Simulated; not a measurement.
**CsAu: the effect of functional**

Crystal: CsAu.

```
Au Cs
1.0
     4.22942    0.00000    0.00000
     0.00000    4.22942    0.00000
     0.00000    0.00000    4.22942
Au Cs
1 1
Direct
  0.00000 0.00000 0.00000
  0.50000 0.50000 0.50000
```

The cell isn't the ideal one: volume scaled by 0.98.

Alike in all runs:

* Program: an electronic-structure code
* Task: single point
* Potentials or basis: built-in PAW
* k mesh: 6 × 6 × 6
* Occupations: fermi-dirac, width 0.05 eV
* Spin: no spin polarisation

```csv
functional,cutoff,gap on the mesh (eV),pressure (GPa)
LDA,420 eV (not typed: the program's choice for these potentials),0.86,-2.0
PBE,420 eV (not typed: the program's choice for these potentials),0.94,1.3
PBEsol,420 eV (not typed: the program's choice for these potentials),?,?
r2SCAN,500 eV (not typed: the program's choice for these potentials),1.28,0.5
```

Q: What does the run with functional PBEsol give?

A: gap on the mesh 0.86 eV; pressure -0.6 GPa.

Caveats: spin-orbit coupling is left out, which moves the levels of the heavy elements; the PAW data sets come from PBE, with cores solved anew for the run's functional, which leaves a small shift of forces and pressure (some runs).

A k mesh can miss the band edges.

Wall time of the runs with 2 atoms in the input: LDA single point, 0.97 s; PBE single point, 0.97 s; PBEsol single point, 1.3 s; r2SCAN single point, 3.7 s. They ran on 2 threads of Arm Neoverse V1. This isn't a like-for-like benchmark. The hosts were shared, so the times are rough. The program was a development build.
